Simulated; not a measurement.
# MnGaGe: equation of state with PBEsol

MnGaGe:

```
Ge Ga Mn
1.0
     3.94596    0.00000    0.00000
     0.00000    3.94596    0.00000
     0.00000    0.00000    5.91088
Ge Ga Mn
2 2 2
Direct
  0.50000 0.00000 0.71905
  0.00000 0.50000 0.28095
  0.50000 0.00000 0.29623
  0.00000 0.50000 0.70377
  0.50000 0.50000 0.00000
  0.00000 0.00000 0.00000
```

The cell is a database's computed one.

```json
{
  "Program": "unnamed code",
  "Task": "equation of state",
  "Functional": "PBEsol",
  "Potentials or basis": "built-in PAW",
  "Cutoff": "420 eV",
  "Density cutoff": "1680 eV",
  "k mesh": "7 × 7 × 5",
  "Occupations": "fermi-dirac, width 0.05 eV",
  "Spin": "collinear spin, ferromagnetic start",
  "Starting moments": "[0.0, 0.0, 0.0, 0.0, 4.0, 4.0] μB"
}
```

```json
{
  "Equilibrium volume": "14.41 Å³/atom (rough: see the caveat)",
  "Bulk modulus at fixed shape and positions": "113 GPa (rough)"
}
```

Energy against volume, from the lowest point:
```
volume (Å³/atom)  energy (meV/atom)
          14.419               0.00
          14.726               2.44
          15.033               8.86
          15.339              18.97
          15.646              32.46
          15.953              48.91
          16.260              67.88
```

All runs of the series together: 2.5 min on 2 threads of Arm Neoverse V1, on a shared host.

Caveat: the minimum lies near or beyond the end of the volumes run; the cell was scaled at fixed shape and fractional positions, which overstates the stiffness of a crystal with free parameters, most of all of layers and chains.
